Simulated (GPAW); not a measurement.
# TlCl (Pm-3m) in GPAW: notebook

The runs below take TlCl through single point, relaxation of cell and atoms, with PBE, LDA.

Program: GPAW 26.7.0. These are calculated values, not measurements. Logs are shortened: lines on timing, memory, paths and dates and some standing lists are left out, and cuts for length are marked. The log counts tension as positive stress, the text compression.

### Step 1. The crystal as given

The structure is cubic, space group Pm-3m (No. 221). Conventional cell: a = 3.834 Å, b = 3.834 Å, c = 3.834 Å, α = 90.00°, β = 90.00°, γ = 90.00°. Tl (site symmetry m-3m) has 8 Cl at 3.32 Å as nearest neighbours. Cl (site symmetry m-3m) has 8 Tl at 3.32 Å as nearest neighbours.

### Step 2. Single point, PBE

run.py

```python
from ase.dft.bandgap import bandgap
from ase.io import read, write
from ase.units import GPa
from gpaw import GPAW, PW

atoms = read('POSCAR')

calc = GPAW(mode=PW(600),
            xc='PBE',
            kpts={'size': (7, 7, 7), 'gamma': True},
            occupations={'name': 'methfessel-paxton', 'order': 0, 'width': 0.011},
            nbands=19,
            convergence={'density': 1e-05, 'energy': 1e-05},
            maxiter=150,
            txt='gpaw.txt')
atoms.calc = calc
energy = atoms.get_potential_energy()
forces = atoms.get_forces()
stress = atoms.get_stress()
calc.write('gs.gpw')
write('result.traj', atoms)
print(f'Energy: {energy:.6f} eV')
print('Forces (eV/A):')
print(forces.round(4))
print('Stress (GPa):', (stress / GPa).round(3))
print('Fermi level:', round(calc.get_fermi_level(), 4), 'eV')
print(f'Gap: {bandgap(calc)[0]:.4f} eV, direct: {bandgap(calc, direct=True)[0]:.4f} eV')
```

POSCAR

```
TlCl
1.0
    3.8340000000      0.0000000000      0.0000000000
    0.0000000000      3.8340000000      0.0000000000
    0.0000000000      0.0000000000      3.8340000000
Tl Cl
1 1
Direct
    0.0000000000      0.0000000000      0.0000000000
    0.5000000000      0.5000000000      0.5000000000
```

Potentials or basis: GPAW PAW data sets (gpaw-data 1.2.1), pw.

Launch:

```
> OMP_NUM_THREADS=1 python run.py
```

gpaw.txt:

```text
__  _  _
 | _ |_)|_||  |
 |__||  | ||/\| - 26.7.0

Input parameters:
  mode=PW(ecut=600.0),
  convergence={'density': 1e-05, 'energy': 1e-05},
  kpts=MonkhorstPack(size=(7, 7, 7), gamma=True),
  maxiter=150,
  nbands=19,
  occupations=Occupations(name='methfessel-paxton', order=0, width=0.011),
  xc=XC(name='PBE')

Diagonalizing LCAO Hamiltonian
Converting LCAO to pw mode
   .--------.
  /|        |
 * |        |
 | |  Cl    |
 | |        |
 | .--------.
 |/        /
 Tl-------*

Atoms  # Å, Bohr magnetons
|   | symbol |        x |        y |        z |    initial magnetic moments |
|---|--------|----------|----------|----------|-----------------------------|
| 0 |     Tl | 0.000000 | 0.000000 | 0.000000 | ( 0.0000,  0.0000,  0.0000) |
| 1 |     Cl | 1.917000 | 1.917000 | 1.917000 | ( 0.0000,  0.0000,  0.0000) |

Unit cell  # Å
| periodic |        x |        y |        z |  lengths |    angles |
|----------|----------|----------|----------|----------|-----------|
|      yes | 3.834000 | 0.000000 | 0.000000 | 3.834000 | 90.000000 |
|      yes | 0.000000 | 3.834000 | 0.000000 | 3.834000 | 90.000000 |
|      yes | 0.000000 | 0.000000 | 3.834000 | 3.834000 | 90.000000 |

Number of symmetries: 48
Symmetry operations  # r_c * U_cc + t_c -> r_c
|    | kind |            matrix            |
|----|------|------------------------------|
|  0 |  E   |  1, 0, 0,  0, 1, 0,  0, 0, 1 |
|  1 |  σ   |  1, 0, 0,  0, 1, 0,  0, 0,-1 |
|  2 |  σ   |  1, 0, 0,  0, 0, 1,  0, 1, 0 |
|  3 |  C4  |  1, 0, 0,  0, 0, 1,  0,-1, 0 |
|  4 |  C4  |  1, 0, 0,  0, 0,-1,  0, 1, 0 |
|  5 |  σ   |  1, 0, 0,  0, 0,-1,  0,-1, 0 |
|  6 |  σ   |  1, 0, 0,  0,-1, 0,  0, 0, 1 |
|  7 |  C2  |  1, 0, 0,  0,-1, 0,  0, 0,-1 |
|  8 |  σ   |  0, 1, 0,  1, 0, 0,  0, 0, 1 |
|  9 |  C2  |  0, 1, 0,  1, 0, 0,  0, 0,-1 |
| 10 |  C3  |  0, 1, 0,  0, 0, 1,  1, 0, 0 |
| 11 |  S6  |  0, 1, 0,  0, 0, 1, -1, 0, 0 |
| 12 |  S6  |  0, 1, 0,  0, 0,-1,  1, 0, 0 |
| 13 |  C3  |  0, 1, 0,  0, 0,-1, -1, 0, 0 |
| 14 |  C4  |  0, 1, 0, -1, 0, 0,  0, 0, 1 |
| 15 |  S4  |  0, 1, 0, -1, 0, 0,  0, 0,-1 |
| 16 |  C3  |  0, 0, 1,  1, 0, 0,  0, 1, 0 |
| 17 |  S6  |  0, 0, 1,  1, 0, 0,  0,-1, 0 |
| 18 |  σ   |  0, 0, 1,  0, 1, 0,  1, 0, 0 |
| 19 |  C4  |  0, 0, 1,  0, 1, 0, -1, 0, 0 |
| 20 |  C2  |  0, 0, 1,  0,-1, 0,  1, 0, 0 |
| 21 |  S4  |  0, 0, 1,  0,-1, 0, -1, 0, 0 |
| 22 |  S6  |  0, 0, 1, -1, 0, 0,  0, 1, 0 |
| 23 |  C3  |  0, 0, 1, -1, 0, 0,  0,-1, 0 |
| 24 |  S6  |  0, 0,-1,  1, 0, 0,  0, 1, 0 |
| 25 |  C3  |  0, 0,-1,  1, 0, 0,  0,-1, 0 |
| 26 |  C4  |  0, 0,-1,  0, 1, 0,  1, 0, 0 |
| 27 |  σ   |  0, 0,-1,  0, 1, 0, -1, 0, 0 |
| 28 |  S4  |  0, 0,-1,  0,-1, 0,  1, 0, 0 |
| 29 |  C2  |  0, 0,-1,  0,-1, 0, -1, 0, 0 |
| 30 |  C3  |  0, 0,-1, -1, 0, 0,  0, 1, 0 |
| 31 |  S6  |  0, 0,-1, -1, 0, 0,  0,-1, 0 |
| 32 |  C4  |  0,-1, 0,  1, 0, 0,  0, 0, 1 |
| 33 |  S4  |  0,-1, 0,  1, 0, 0,  0, 0,-1 |
| 34 |  S6  |  0,-1, 0,  0, 0, 1,  1, 0, 0 |
| 35 |  C3  |  0,-1, 0,  0, 0, 1, -1, 0, 0 |
| 36 |  C3  |  0,-1, 0,  0, 0,-1,  1, 0, 0 |
| 37 |  S6  |  0,-1, 0,  0, 0,-1, -1, 0, 0 |
| 38 |  σ   |  0,-1, 0, -1, 0, 0,  0, 0, 1 |
| 39 |  C2  |  0,-1, 0, -1, 0, 0,  0, 0,-1 |
| 40 |  σ   | -1, 0, 0,  0, 1, 0,  0, 0, 1 |
| 41 |  C2  | -1, 0, 0,  0, 1, 0,  0, 0,-1 |
| 42 |  C2  | -1, 0, 0,  0, 0, 1,  0, 1, 0 |
| 43 |  S4  | -1, 0, 0,  0, 0, 1,  0,-1, 0 |
| 44 |  S4  | -1, 0, 0,  0, 0,-1,  0, 1, 0 |
| 45 |  C2  | -1, 0, 0,  0, 0,-1,  0,-1, 0 |
| 46 |  C2  | -1, 0, 0,  0,-1, 0,  0, 0, 1 |
| 47 |  i   | -1, 0, 0,  0,-1, 0,  0, 0,-1 |

BZ-sampling:
  Number of BZ points: 343
  Number of IBZ points: 20

  Monkhorst-Pack size: [7, 7, 7]
  Monkhorst-Pack shift: [0, 0, 0]

K-points  # in reciprocal-cell coordinates
|     |                                coordinates |     weight |
|-----|--------------------------------------------|------------|
|   0 | (  0.00000000,   0.00000000,   0.00000000) | 0.00291545 |
|   1 | (  0.14285714,   0.00000000,   0.00000000) | 0.01749271 |
|   2 | (  0.14285714,   0.14285714,   0.00000000) | 0.03498542 |
|   3 | (  0.14285714,   0.14285714,   0.14285714) | 0.02332362 |
|   4 | (  0.28571429,   0.00000000,   0.00000000) | 0.01749271 |
|   5 | (  0.28571429,   0.14285714,   0.00000000) | 0.06997085 |
|   6 | (  0.28571429,   0.14285714,   0.14285714) | 0.06997085 |
|   7 | (  0.28571429,   0.28571429,   0.00000000) | 0.03498542 |
|   8 | (  0.28571429,   0.28571429,   0.14285714) | 0.06997085 |
|   9 | (  0.28571429,   0.28571429,   0.28571429) | 0.02332362 |
| ... |                                            |            |
|  19 | (  0.42857143,   0.42857143,   0.42857143) | 0.02332362 |

Plane wave coefficients: 1896
Cutoff: 600.0 eV

Spin-components: 1 (collinear spins)
Bands:           19
Projectors:      11
Spin-degeneracy: 2
Datatype:        complex128

Parallelization:
  kpt:    1
  domain: 1
  band:   1

Density:
  Valence electrons: 20.0
  Components: 1
  Grid points: [24 24 24]
  Charge: 0.0  # |e|

Potential:
  Grid points: [24 24 24]

species:
  Tl:
    name:    Thallium
    Z:       81.0
    valence: 13
    core:    68
    charge:  0.0  # [|e|]
    compensation charges:
      type: gauss
      rc: 0.38  # [Å]
      lmax: 2
    cutoffs:
      filter: 2.11  # [Å]
      core: 2.55  # [Å]
    projectors
    | kind |    occ | energy [eV] | rcut [Å] |
    |------|--------|-------------|----------|
    |   6s |  2.000 |      -9.493 |    1.212 |
    |   6p |  1.000 |      -2.379 |    1.270 |
    |   5d | 10.000 |     -15.517 |    1.191 |
    |    s |        |      17.718 |    1.212 |
    |    p |        |      24.832 |    1.270 |
    |    d |        |      11.695 |    1.191 |

    Using partial waves for Tl as LCAO basis

  Cl:
    name:    Chlorine
    Z:       17.0
    valence: 7
    core:    10
    charge:  0.0  # [|e|]
    compensation charges:
      type: gauss
      rc: 0.25  # [Å]
      lmax: 2
    cutoffs:
      filter: 1.40  # [Å]
      core: 1.49  # [Å]
    projectors
    | kind |    occ | energy [eV] | rcut [Å] |
    |------|--------|-------------|----------|
    |   3s |  2.000 |     -20.689 |    0.794 |
    |   3p |  5.000 |      -8.594 |    0.794 |
    |    s |        |       6.523 |    0.794 |
    |    p |        |      18.617 |    0.794 |
    |    d |        |       0.000 |    0.794 |

    Using partial waves for Cl as LCAO basis

Reference energy: -562599.929667  # eV

eigensolver:
  PPCG
  Converge bands: occupied
  niter=2

density mixing:
  MSR1-Mixer
  Pratt-step length: 0.05
  Maximum mixing coefficient: 0.75
  Old densities: 10
  SVD Regularization: 0.005
  Good broyden scale: 1.0
  Trust region scale: 1.0
  Backstep threshold: 4.0
  History deletion threshold: 6.0
  Fourier metric: weight=20.0, sigma=0.015

occupation numbers:
  Methfessel-Paxton:
    width: 0.0110  # eV
    order: 0

poisson solver:
  ecut: 4800.0  # eV

xc functional:
  name: PBE with 2 nearest neighbor stencil

convergence criteria:
- Maximum integral of absolute [dens]ity change: 1e-05 electrons / valence electron
- Maximum [total energy] change in last 3 cyles: 1e-05 eV / valence electron
- Maximum integral of absolute [eigenst]ate change: 4e-08 eV^2 / valence electron
maximum number of iterations: 150

SCF iterations
|iter     | |      energy | eigst |  dens |
|---------|-|-------------|-------|-------|
|iter:   1| |   -6.591343 | -0.80 |       |
|iter:   2| |   -6.513610 | -2.45 | -1.31 |
|iter:   3| |   -6.235850 | -1.91 | -1.35 |
|iter:   4| |   -6.234398 | -3.80 | -1.87 |
|iter:   5| |   -6.234673 | -4.33 | -2.26 |
|iter:   6| |   -6.234715 | -5.74 | -3.12 |
|iter:   7| |   -6.234724c| -6.63 | -3.53 |
|iter:   8| |   -6.234724c| -7.92c| -4.60 |
|iter:   9| |   -6.234724c| -8.12c| -5.21c|

Converged in 9 steps
Energy contributions relative to reference atoms: (reference = -562599.929667)

Energy contributions:
  Kinetic:          12.593404
  Coulomb:         -13.024730
  Zero:              0.069271
  External:          0.000000
  Xc:               -5.872669
  Entropy:           0.000000
  Spinorbit:         0.000000
  ----------------------------
  Free energy:      -6.234724
  Extrapolated:     -6.234724

dipole moment: (-15.884854, -15.884854, -15.884854)  # |e|*Ang

Fermi level: 4.241
Eigenvalues  # (at kpt = [0.000, 0.000, 0.000])
| band index |      eig [eV] | occ [0-2] |
|------------|---------------|-----------|
|          0 |       -10.508 |     2.000 |
|        ... |               |           |
|          2 |        -6.653 |     2.000 |
|          3 |        -6.411 |     2.000 |
|          4 |        -6.411 |     2.000 |
|          5 |        -6.411 |     2.000 |
|          6 |        -1.234 |     2.000 |
|          7 |         1.744 |     2.000 |
[... 9 lines left out ...]
|         17 |        17.192 |     0.000 |
|         18 |        17.192 |     0.000 |

Gap: 2.493 eV
Transition (v -> c):
  (s=0, k=10, n=9, [0.43, 0.00, 0.00]) -> (s=0, k=10, n=10, [0.43, 0.00, 0.00])
No difference between direct/indirect transitions

Forces  # eV/Ang
|        x |        y |        z |
|----------|----------|----------|
| -0.00000 | -0.00000 | -0.00000 |  # Tl   0
|  0.00000 |  0.00000 |  0.00000 |  # Cl   1

Stress tensor  # eV/Ang^3
|         x |         y |         z |
|-----------|-----------|-----------|
| -0.007076 |  0.000000 |  0.000000 |
|  0.000000 | -0.007076 |  0.000000 |
|  0.000000 |  0.000000 | -0.007076 |

# Writing to gs.gpw (mode='')
```

It took 17 s on 1 thread of Intel Xeon at 2.70GHz, shared host; peak memory 0.16 GiB.

Results:

| Quantity | Value |
| --- | --- |
| Free energy | -6.2347 eV |
| Pressure | 1.1 GPa |
| Band gap on the k mesh | 2.49 eV, direct |

Caveat: spin-orbit coupling is left out, which as a rule narrows the gap of such compounds by several tenths of an eV; an odd mesh through Γ misses points on the zone boundary, where band edges often lie.

### Step 3. Relaxation of cell and atoms, PBE

run.py

```python
from ase import Atoms
from ase.filters import FrechetCellFilter
from ase.io import write
from ase.optimize import FIRE
from gpaw import GPAW, PW

atoms = Atoms(['Tl', 'Cl'],
              cell=[[3.834, 0.0, 0.0],
                    [0.0, 3.834, 0.0],
                    [0.0, 0.0, 3.834]],
              scaled_positions=[[0.0, 0.0, 0.0],
                                [0.5, 0.5, 0.5]],
              pbc=True)

calc = GPAW(mode=PW(600),
            xc='PBE',
            kpts={'size': (7, 7, 7), 'gamma': True},
            occupations={'name': 'fermi-dirac', 'width': 0.05},
            nbands=19,
            convergence={'density': 1e-05, 'forces': 0.0001},
            maxiter=150,
            txt='gpaw.txt')
atoms.calc = calc
opt = FIRE(FrechetCellFilter(atoms), trajectory='relax.traj', logfile='-')
done = opt.run(fmax=0.02, steps=100)
calc.write('gs.gpw')
write('result.traj', atoms)
print('Converged:', done)
print('Cell:', atoms.cell.cellpar().round(4))
print('Volume:', round(atoms.get_volume(), 4))
print(atoms.get_scaled_positions().round(5))
```

Potentials or basis: GPAW PAW data sets (gpaw-data 1.2.1), pw.

Launch:

```
> OMP_NUM_THREADS=1 python run.py
```

Run time: 2 min. Hardware: 1 thread of Intel Xeon at 2.70GHz, shared host; peak memory 0.22 GiB.

Results (log left out):

| Item | Value |
| --- | --- |
| Free energy | -6.2445 eV |
| Relaxed volume | 29.61 Å³/atom |
| Relaxed cell | a = 3.898 Å, b = 3.898 Å, c = 3.898 Å, α = 90.00°, β = 90.00°, γ = 90.00° |
| Space group after relaxing (to 0.05 Å) | Pm-3m (No. 221) |
| Energy gained by relaxing | 4.9 meV/atom |
| Ionic steps | 7 |
| Pressure after relaxing | -0.1 GPa |
| Band gap on the k mesh | 2.56 eV, direct |

The path:
```tsv
step	energy change (eV)	largest force (eV/Å)	pressure (GPa)	volume (Å³)
1	0.0000	0.0000	1.13	56.36
2	-0.0012	0.0000	1.05	56.53
3	-0.0033	0.0000	0.89	56.85
4	-0.0058	0.0000	0.68	57.32
5	-0.0080	0.0000	0.43	57.89
6	-0.0094	0.0000	0.16	58.54
7	-0.0098	0.0000	-0.10	59.22
```

Final structure:
```cif
data_structure
_symmetry_space_group_name_H-M 'P 1'
_symmetry_Int_Tables_number 1
_cell_length_a 3.8978
_cell_length_b 3.8978
_cell_length_c 3.8978
_cell_angle_alpha 90.000
_cell_angle_beta 90.000
_cell_angle_gamma 90.000
_cell_volume 59.22
loop_
_atom_site_label
_atom_site_type_symbol
_atom_site_fract_x
_atom_site_fract_y
_atom_site_fract_z
_atom_site_occupancy
Tl1 Tl 0.00000 0.00000 0.00000 1
Cl1 Cl 0.50000 0.50000 0.50000 1
```

Levels at points of the mesh, in eV from the valence-band top:
```csv
k point,band 8,band 9,band 10,band 11,band 12,band 13
"(0.00, 0.00, 0.00)",-1.18,-1.18,-1.18,7.71,7.71,7.71
```

Caveat: the real-space grid changes only in steps as the cell moves; spin-orbit coupling is left out, which as a rule narrows the gap of such compounds by several tenths of an eV; an odd mesh through Γ misses points on the zone boundary, where band edges often lie.

(Part 1 of 2 ends here.)
